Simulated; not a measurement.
BaMg2P2 (P-3m1) from a database of computed structures, relaxed with r2SCAN. It is trigonal, P-3m1 (No. 164); conventional cell a = 4.368 Å, c = 7.606 Å, 25.13 Å³ an atom. Ba has 6 P at 3.29 Å; Mg has 4 P at 2.62–2.63 Å; P has 4 Mg at 2.62–2.63 Å and 3 Ba at 3.29 Å.

```
CELL_PARAMETERS angstrom
4.36780 0.00000 0.00000
-2.18390 3.78262 0.00000
0.00000 0.00000 7.60630
ATOMIC_POSITIONS crystal
Ba 0.00000 0.00000 0.00000
Mg 0.66667 0.33333 0.37761
Mg 0.33333 0.66667 0.62239
P 0.66667 0.33333 0.72256
P 0.33333 0.66667 0.27744
```

5 runs of a plane-wave code on this cell differ in the functional (and in the settings that go with it). Levels are in eV from each run's valence top; v1 is the last filled band, c1 the first empty one.

Run A, mean stress +0.4 GPa (compression positive):

| point | v2 | v1 | c1 | c2 |
| --- | --- | --- | --- | --- |
| Γ | 0.00 | 0.00 | 1.93 | 2.66 |
| M | -1.10 | -0.86 | 1.17 | 3.64 |
| K | -0.96 | -0.96 | 3.45 | 3.45 |
| A | -0.43 | -0.43 | 2.27 | 3.16 |

Run B, mean stress -0.3 GPa (compression positive):

| point | v2 | v1 | c1 | c2 |
| --- | --- | --- | --- | --- |
| Γ | 0.00 | 0.00 | 2.66 | 3.41 |
| M | -1.23 | -0.94 | 1.79 | 4.45 |
| K | -1.07 | -1.07 | 4.24 | 4.26 |
| A | -0.48 | -0.48 | 3.02 | 3.93 |

Run C, mean stress 0.0 GPa (compression positive):

| point | v2 | v1 | c1 | c2 |
| --- | --- | --- | --- | --- |
| Γ | 0.00 | 0.00 | 2.41 | 3.19 |
| M | -1.13 | -0.87 | 1.49 | 4.11 |
| K | -0.96 | -0.96 | 3.84 | 3.84 |
| A | -0.45 | -0.45 | 2.73 | 3.65 |

Run D, mean stress -0.3 GPa (compression positive):

| point | v2 | v1 | c1 | c2 |
| --- | --- | --- | --- | --- |
| Γ | 0.00 | 0.00 | 3.31 | 4.08 |
| M | -1.25 | -0.97 | 2.44 | 5.14 |
| K | -1.11 | -1.11 | 4.91 | 4.96 |
| A | -0.49 | -0.49 | 3.69 | 4.59 |

Run E, mean stress -2.7 GPa (compression positive):

| point | v2 | v1 | c1 | c2 |
| --- | --- | --- | --- | --- |
| Γ | 0.00 | 0.00 | 1.75 | 2.51 |
| M | -1.12 | -0.88 | 1.06 | 3.53 |
| K | -0.98 | -0.98 | 3.36 | 3.36 |
| A | -0.44 | -0.44 | 2.12 | 3.03 |

Task: Match the runs to LDA, PBE, r2SCAN, HSE06, PBE0.

Result: A is PBE, B is HSE06, C is r2SCAN, D is PBE0, E is LDA. In order of the gap: LDA 1.06, PBE 1.17, r2SCAN 1.49, HSE06 1.79, PBE0 2.44 eV.

Calculated for a static, non-magnetic cell.

The runs are scalar-relativistic, without spin-orbit coupling.

The program warns that its thresholds are loose for a hybrid's stress.

The meshes of the hybrids are coarse, so their gaps aren't converged to the digits shown.

Wall times with 5 atoms in the input: LDA single point, 4 s; PBE band structure, 4.9 s; PBE relaxation, 6 s; r2SCAN single point, 9.5 s; r2SCAN relaxation, 9.6 s; HSE06 single point, 57 s; PBE0 single point, 58 s. They ran on 4 threads of Arm Neoverse V2. Launch command: `dft run input.yaml --threads 4 --pin off --max-ram 5529MiB --backend cpu --events-out ev --progress --plain --runs-dir out`. Each time covers all that its run computed. The hosts were shared with other jobs. The program was a development build.
